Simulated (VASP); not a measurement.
# Os: relaxation of shape and atoms at fixed volume with PBE

The system is Os.

```
CELL_PARAMETERS angstrom
2.69644 0.00000 0.00000
-1.34822 2.33518 0.00000
0.00000 0.00000 4.26153
ATOMIC_POSITIONS crystal
Os 0.33333 0.66667 0.25000
Os 0.66667 0.33333 0.75000
```

The cell isn't the ideal one: a relaxed cell with its volume scaled by 0.94.

```json
{
  "Program": "VASP 6.6.1",
  "Task": "relaxation of shape and atoms at fixed volume",
  "Functional": "PBE",
  "Potentials or basis": "VASP PAW PBE potentials, release 64 (Os)",
  "Cutoff": "600 eV",
  "k mesh": "15 × 15 × 9",
  "Occupations": "methfessel-paxton, width 0.1 eV",
  "Spin": "no spin polarisation",
  "Further INCAR settings": "ALGO = Normal; EDIFF = 1e-07; IBRION = 2; EDIFFG = -0.01; NSW = 40; ISIF = 4"
}
```

* Energy gained by relaxing: 0.1 meV/atom
* Ionic steps: 3
* Pressure after relaxing: 29.2 GPa
* Band gap on the k mesh: none (metal or under the smearing width)

Step by step:
| step | energy change (eV) | largest force (eV/Å) | pressure (GPa) |
| --- | --- | --- | --- |
| 1 | 0.0000 | 0.0000 | 29.24 |
| 2 | 0.0008 | 0.0000 | 29.11 |
| 3 | -0.0002 | 0.0000 | 29.19 |

Final structure:
```
CELL_PARAMETERS angstrom
2.69427 0.00000 0.00000
-1.34713 2.33330 0.00000
0.00000 0.00000 4.26839
ATOMIC_POSITIONS crystal
Os 0.33333 0.66667 0.25000
Os 0.66667 0.33333 0.75000
```

Levels at points of the mesh, in eV from the Fermi level:
```
           k point  band 4  band 5  band 6  band 7  band 8  band 9  band 10  band 11  band 12
(0.00, 0.00, 0.00)   -3.26   -3.02   -2.36   -2.36   -1.64   -1.64     0.00     1.80     1.80
```

Wall time 32 s on 1 thread of Intel(R) Xeon(R) 6975P-C (Granite Rapids), with other jobs on the host, peak memory 0.19 GiB.

Caveat: the pressure on the cell as given is tens of GPa. The run has no spin-orbit coupling, so splittings on Os are missing.
